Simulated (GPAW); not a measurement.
TlBr, 2 atoms in the cell. Symmetry: Pm-3m, No. 221, cubic system. Conventional cell: a = 3.980 Å, b = 3.980 Å, c = 3.980 Å, α = 90.00°, β = 90.00°, γ = 90.00°. Tl (site symmetry m-3m) is surrounded by 8 Br at 3.45 Å. Br (site symmetry m-3m) has 8 Tl at 3.45 Å as nearest neighbours. 

| Item | Value |
| --- | --- |
| Program | GPAW 26.7.0 |
| Task | single point |
| Functional | PBE |
| Potentials or basis | GPAW PAW data sets (gpaw-data 1.2.1) |
| Cutoff | 600 eV |
| Basis | pw |
| k mesh | 7 × 7 × 7 |
| Occupations | fermi-dirac, width 0.05 eV |
| Spin | no spin polarisation |
| Maxiter | 150 |

Potentials or basis: GPAW PAW data sets (gpaw-data 1.2.1), pw.

Launch:

```console
$ OMP_NUM_THREADS=1 python run.py
```

Hardware: 1 thread of Arm Neoverse V1, with other jobs on the host.

Problem. Estimate the wall time of this run.

Solution. Run time: 14 s on 1 thread of Arm Neoverse V1, with other jobs on the host, peak memory 0.16 GiB. Counts: scf iterations 9, plane waves 2128, bands 19, k points 20.
